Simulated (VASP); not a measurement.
# CdSe (P6_3mc) in VASP: a series of runs

CdSe is run at these levels: PBEsol; tasks: single point.

All numbers are computed with VASP 6.6.1; they aren't measurements. Logs are shortened: lines on timing, memory, paths and dates and some standing lists are left out, and cuts for length are marked.

**Measured values to compare with.**

From a printed reference work, data compilation, for a bulk crystal of CdSe at 2 K: band gap 1.841 eV.

How close the calculation comes is told below.

### Step 1. The cell of the first run

It takes space group P6_3mc (No. 186, hexagonal). The conventional cell has a = 4.300 Å, b = 4.300 Å, c = 7.020 Å, α = 90.00°, β = 90.00°, γ = 120.00°. Cd (site symmetry 3m) has 4 Se at 2.61 to 2.70 Å within 3.4 Å. Within 3.4 Å of Se (site symmetry 3m) lie 4 Cd at 2.61 to 2.70 Å.

### Step 2. Single point, PBEsol

INCAR reads:

```
PREC     = Accurate       # precision mode
ENCUT    = 520            # plane-wave cutoff, eV
EDIFF    = 1E-6           # SCF threshold, eV
ISMEAR   = 0              # smearing method
SIGMA    = 0.01           # smearing width, eV
LREAL    = F              # projectors in reciprocal space
LASPH    = T              # aspherical terms in the spheres
NELM     = 80             # most SCF steps
ALGO     = Normal         # electronic algorithm
ISIF     = 2              # what is computed and relaxed
LWAVE    = F              # write WAVECAR
LCHARG   = T              # write CHGCAR
GGA      = PS             # functional
LELF     = T              # ELF
LVHAR    = T            
NBANDS   = 26             # bands
```

KPOINTS reads:

```
Automatic mesh
0
Gamma
  6 6 4
```

POSCAR reads:

```
CdSe
1.0
    4.3000000000      0.0000000000      0.0000000000
   -2.1500000000      3.7239090000      0.0000000000
    0.0000000000      0.0000000000      7.0200000000
Cd Se
2 2
Direct
    0.3333333333      0.6666666667      0.0000000000
    0.6666666667      0.3333333333      0.5000000000
    0.3333333333      0.6666666667      0.3850000000
    0.6666666667      0.3333333333      0.8850000000
```

Potentials or basis: VASP PAW PBE potentials, release 64 (Cd, Se).

Launch:

```
> cat potpaw_PBE.64/Cd/POTCAR potpaw_PBE.64/Se/POTCAR > POTCAR
> mpirun -np 1 vasp_std > vasp.out
```

OUTCAR:

```text
PREC = Accurate
   ENCUT = 520
   EDIFF = 1E-6
   ISMEAR = 0
   LREAL = F
   LASPH = T
   NELM = 80
   ISIF = 2
   GGA = PS

 ion  position               nearest neighbor table
   1  0.333  0.667  0.000-   4 2.61   4 2.61   4 2.61   3 2.70
   2  0.667  0.333  0.500-   3 2.61   3 2.61   3 2.61   4 2.70
   3  0.333  0.667  0.385-   2 2.61   2 2.61   2 2.61   1 2.70
   4  0.667  0.333  0.885-   1 2.61   1 2.61   1 2.61   2 2.70

  LATTYP: Found a hexagonal cell.
 ALAT       =     4.3000000000
 C/A-ratio  =     1.6325581395

  Lattice vectors:

 A1 = (   4.3000000000,   0.0000000000,   0.0000000000)
 A2 = (  -2.1500000000,   3.7239090000,   0.0000000000)
 A3 = (   0.0000000000,   0.0000000000,   7.0200000000)

Analysis of symmetry for initial positions (statically):
=====================================================================
 Subroutine PRICEL returns:
 Original cell was already a primitive cell.

 Routine SETGRP: Setting up the symmetry group for a
 hexagonal supercell.

 Subroutine GETGRP returns: Found 12 space group operations
 (whereof  6 operations were pure point group operations)
 out of a pool of 24 trial point group operations.

The static configuration has the point symmetry C_3v.
 The point group associated with its full space group is C_6v.

Analysis of symmetry for dynamics (positions and initial velocities):
=====================================================================
 Subroutine PRICEL returns:
 Original cell was already a primitive cell.

 Routine SETGRP: Setting up the symmetry group for a
 hexagonal supercell.

 Subroutine GETGRP returns: Found 12 space group operations
 (whereof  6 operations were pure point group operations)
 out of a pool of 24 trial point group operations.

The dynamic configuration has the point symmetry C_3v.
 The point group associated with its full space group is C_6v.

 Subroutine INISYM returns: Found 12 space group operations
 (whereof  6 operations are pure point group operations),
 and found     1 'primitive' translations

----------------------------------------------------------------------------------------

                                     Primitive cell

  volume of cell :     112.4099

  direct lattice vectors                    reciprocal lattice vectors
     4.300000000  0.000000000  0.000000000     0.232558140  0.134267513  0.000000000
    -2.150000000  3.723909000  0.000000000     0.000000000  0.268535026  0.000000000
     0.000000000  0.000000000  7.020000000     0.000000000  0.000000000  0.142450142

  length of vectors
     4.300000000  4.299999795  7.020000000     0.268535013  0.268535026  0.142450142

  position of ions in fractional coordinates (direct lattice)
     0.333333333  0.666666667  0.000000000
     0.666666667  0.333333333  0.500000000
     0.333333333  0.666666667  0.385000000
     0.666666667  0.333333333  0.885000000

  ion indices of the primitive-cell ions
   primitive index   ion index
                 1           1
                 2           2
                 3           3
                 4           4

----------------------------------------------------------------------------------------

 KPOINTS: Automatic mesh

Automatic generation of k-mesh.
 Grid dimensions read from file:
 generate k-points for:    6    6    4

 Generating k-lattice:

  Cartesian coordinates                     Fractional coordinates (reciprocal lattice)
     0.038759690  0.022377919  0.000000000     0.166666667  0.000000000  0.000000000
     0.000000000  0.044755838  0.000000000     0.000000000  0.166666667  0.000000000
     0.000000000  0.000000000  0.035612536     0.000000000  0.000000000  0.250000000

  Length of vectors
     0.044755836  0.044755838  0.035612536

  Shift w.r.t. Gamma in fractional coordinates (k-lattice)
     0.000000000  0.000000000  0.000000000

 Subroutine IBZKPT returns following result:
 ===========================================

 Found     21 irreducible k-points:

 Following reciprocal coordinates:
            Coordinates               Weight
  0.000000  0.000000  0.000000      1.000000
  0.166667  0.000000  0.000000      6.000000
  0.333333  0.000000  0.000000      6.000000
  0.500000  0.000000  0.000000      3.000000
  0.166667  0.166667  0.000000      6.000000
  0.333333  0.166667  0.000000     12.000000
[... 13 lines left out ...]
  0.333333  0.166667  0.500000     12.000000
  0.333333  0.333333  0.500000      2.000000
   k-points           NKPTS =     21   k-points in BZ     NKDIM =     21   number of bands    NBANDS=     26
   number of dos      NEDOS =    301   number of ions     NIONS =      4
   total plane-waves  NPLWV =  55296
   dimension x,y,z NGX =    32 NGY =   32 NGZ =   54
   dimension x,y,z NGXF=    64 NGYF=   64 NGZF=  108
   ions per type =               2   2
   NGX,Y,Z   is equivalent  to a cutoff of  12.37, 12.37, 12.79 a.u.
   NGXF,Y,Z  is equivalent  to a cutoff of  24.74, 24.74, 25.58 a.u.
 SYSTEM =  unknown system
   PREC   = accura    normal or accurate (medium, high low for compatibility)
   ISTART =      0    job   : 0-new  1-cont  2-samecut
   ICHARG =      2    charge: 1-file 2-atom 10-const
   ISPIN  =      1    spin polarized calculation?
   LNONCOLLINEAR =      F non collinear calculations
   LSORBIT =      F    spin-orbit coupling
   LASPH  =      T    aspherical Exc in radial PAW
   ENCUT  =  520.0 eV  38.22 Ry    6.18 a.u.   8.00  8.00 13.05*2*pi/ulx,y,z
   NELM   =     80;   NELMIN=  2; NELMDL= -5     # of ELM steps
   EDIFF  = 0.1E-05   stopping-criterion for ELM
   LREAL  =      F    real-space projection
   EDIFFG = 0.1E-04   stopping-criterion for IOM
   NSW    =      0    number of steps for IOM
   IBRION =     -1    ionic relax: 0-MD 1-quasi-New 2-CG
   NFREE  =      0    steps in history (QN), initial steepest desc. (CG)
   ISIF   =      2    stress and relaxation
   ISYM   =      2    0-nonsym 1-usesym 2-fastsym
   POTIM  = 0.5000    time-step for ionic-motion
   TEBEG  =    0.0;   TEEND  =   0.0 temperature during run
   PSTRESS=    0.0 pullay stress
   NELECT =      36.0000    total number of electrons
   NUPDOWN=      -1.0000    fix difference up-down
   EMIN   =  10.00;   EMAX   =-10.00  energy-range for DOS
   EFERMI =   0.00;   METHOD = LEGACY
   ISMEAR =     0;   SIGMA  =   0.01  broadening in eV -4-tet -1-fermi 0-gaus
   EFERMI_NEDOS =   21; number of points for ismear=-14 and -15
   IALGO  =     38    algorithm
   IMIX   =      4    mixing-type and parameters
     AMIX     =   0.40;   BMIX     =  1.00
     AMIX_MAG =   1.60;   BMIX_MAG =  1.00
  volume/ion in A,a.u.               =      28.10       189.64
  Fermi-wavevector in a.u.,A,eV,Ry     =   1.120059  2.116604 17.068938  1.254532
  Thomas-Fermi vector in A             =   2.256702
   LORBIT       =      0    0 simple, 1 ext, 2 COOP (PROOUT), +10 PAW based schemes
   GGA     = PS    functional components
   LHFCALC =     F    Hartree Fock is set to
   AEXX    =    0.0000 exact exchange contribution
   IVDW    =     0    specifies the selected vdW correction
   LEPSILON=     F    determine dielectric tensor
   LRPA    =     F    only Hartree local field effects (RPA)
 non-spin polarized calculation
 Gauss-broadening in eV      SIGMA  =   0.01
  energy-cutoff  :      520.00
  volume of cell :      112.41
 maximum number of plane-waves:      3042
 NGX is ok and might be reduce to    32
   NGX = 15   NGY = 15   NGZ = 27

 number of electron      35.9999998 magnetization

 Free energy of the ion-electron system (eV)
  ---------------------------------------------------
  ext. energy  EPLUGINS =         0.00000000
  ---------------------------------------------------
  free energy    TOTEN  =       -12.32730894 eV

  energy without entropy =      -12.32730894  energy(sigma->0) =      -12.32730894

 E-fermi :   0.8776     XC(G=0):  -9.0930

 val. band max:        0.8082382182   @ k =   0.0000   0.0000   0.0000
 cond. band min:       1.3866461699   @ k =   0.0000   0.0000   0.0000
 fundamental gap:      0.5784079517
 Fermi energy:         0.8776322291

 k-point     1 :       0.0000    0.0000    0.0000
  band No.  band energies     occupation
      1     -11.8158      2.00000
      2     -11.4420      2.00000
      3      -7.1081      2.00000
      4      -7.1081      2.00000
      5      -7.0522      2.00000
      6      -7.0522      2.00000
[... 18 lines left out ...]
     25       7.7274      0.00000
     26       8.4047      0.00000

 k-point     2 :       0.1667    0.0000    0.0000
  band No.  band energies     occupation
      1     -11.7300      2.00000
      2     -11.4010      2.00000
      3      -7.0730      2.00000
      4      -7.0596      2.00000
      5      -7.0116      2.00000
      6      -7.0076      2.00000
[... 18 lines left out ...]
     25       7.9325      0.00000
     26       8.3798      0.00000

 k-point     3 :       0.3333    0.0000    0.0000
  band No.  band energies     occupation
      1     -11.5431      2.00000
      2     -11.3306      2.00000
      3      -7.0136      2.00000
      4      -7.0045      2.00000
      5      -6.9177      2.00000
      6      -6.8859      2.00000
[... 18 lines left out ...]
     25       8.5545      0.00000
     26       8.9455      0.00000

 k-point     4 :       0.5000    0.0000    0.0000
  band No.  band energies     occupation
      1     -11.4315      2.00000
      2     -11.3121      2.00000
      3      -6.9920      2.00000
      4      -6.9920      2.00000
      5      -6.8744      2.00000
      6      -6.8174      2.00000
[... 18 lines left out ...]
     25       8.5917      0.00000
     26      10.2886      0.00000
[... 409 lines left out ...]
      1     -11.4644      2.00000
      2     -11.4644      2.00000
      3      -6.9952      2.00000
      4      -6.9952      2.00000
      5      -6.9651      2.00000
      6      -6.9651      2.00000
[... 18 lines left out ...]
     25       8.3100      0.00000
     26       8.3100      0.00000

 k-point    20 :       0.3333    0.1667    0.5000
  band No.  band energies     occupation
      1     -11.3656      2.00000
      2     -11.3656      2.00000
      3      -6.9482      2.00000
      4      -6.9482      2.00000
      5      -6.9283      2.00000
      6      -6.9283      2.00000
[... 18 lines left out ...]
     25       8.7193      0.00000
     26       8.7193      0.00000

 k-point    21 :       0.3333    0.3333    0.5000
  band No.  band energies     occupation
      1     -11.3335      2.00000
      2     -11.3335      2.00000
      3      -6.9284      2.00000
      4      -6.9284      2.00000
      5      -6.9162      2.00000
      6      -6.9162      2.00000
[... 18 lines left out ...]
     25       9.4920      0.00000
     26       9.4922      0.00000

------------------------ aborting loop because EDIFF is reached ----------------------------------------

  FORCE on cell =-STRESS in cart. coord.  units (eV):
  Direction    XX          YY          ZZ          XY          YZ          ZX
  --------------------------------------------------------------------------------------
  -------------------------------------------------------------------------------------
  Total        0.8038075      0.8038074     -0.5459180      0.0000000      0.0000000      0.0000000
  in kB       11.4566592     11.4566578     -7.7809636      0.0000000      0.0000000      0.0000000
  external PRESSURE =       5.0441178 kB  Pullay stress =       0.0000000 kB

 VOLUME and BASIS-vectors are now :
 -----------------------------------------------------------------------------
  energy-cutoff  :      520.00
  volume of cell :      112.41
      direct lattice vectors                 reciprocal lattice vectors
     4.300000000  0.000000000  0.000000000     0.232558140  0.134267513  0.000000000
    -2.150000000  3.723909000  0.000000000     0.000000000  0.268535026  0.000000000
     0.000000000  0.000000000  7.020000000     0.000000000  0.000000000  0.142450142

 POSITION                                       TOTAL-FORCE (eV/Angst)
 -----------------------------------------------------------------------------------
     -0.00000      2.48261      0.00000        -0.000000      0.000000      0.275529
      2.15000      1.24130      3.51000         0.000000      0.000000      0.275529
     -0.00000      2.48261      2.70270         0.000000      0.000000     -0.275529
      2.15000      1.24130      6.21270        -0.000000     -0.000000     -0.275529
 -----------------------------------------------------------------------------------
    total drift:                               -0.000000     -0.000000      0.000108

  FREE ENERGIE OF THE ION-ELECTRON SYSTEM (eV)
  ---------------------------------------------------
  free  energy   TOTEN  =       -12.3273089351 eV

  energy  without entropy=      -12.3273089351  energy(sigma->0) =      -12.32730894
```

Run time: 95 s. Hardware: 1 thread of Intel Xeon 8259CL, shared host; peak memory 0.25 GiB.

Results:

- Free energy: -12.3273 eV
- Pressure: 0.5 GPa
- Largest force: 0.276 eV/Å
- Band gap on the k mesh: 0.58 eV

Forces in eV/Å, atoms in the order of the input:
```
Cd   0.000  0.000  0.276
Cd   0.000  0.000  0.276
Se   0.000  0.000 -0.276
Se   0.000  0.000 -0.276
```

Stress tensor (GPa, compression positive):
```
 1.15  0.00  0.00
 0.00  1.15  0.00
 0.00  0.00 -0.78
```

Levels at points of the mesh, in eV from the valence-band top:
```tsv
k point	band 15	band 16	band 17	band 18	band 19	band 20	band 21	band 22
(0.00, 0.00, 0.00)	-0.73	-0.01	0.00	0.00	0.58	2.01	5.79	5.79
(0.50, 0.00, 0.00)	-2.61	-1.88	-1.27	-0.84	3.14	3.20	4.70	6.08
(0.00, 0.00, 0.50)	-0.38	-0.38	-0.38	-0.38	2.24	2.24	5.72	5.72
(0.50, 0.00, 0.50)	-1.40	-1.40	-1.31	-1.31	2.88	2.88	4.69	4.69
```

Caveat: semilocal functionals underestimate gaps, and a narrow one can read as zero; the PAW data sets were made with another functional, which shifts forces and pressure a little.

(Part 1 of 2 ends here.)
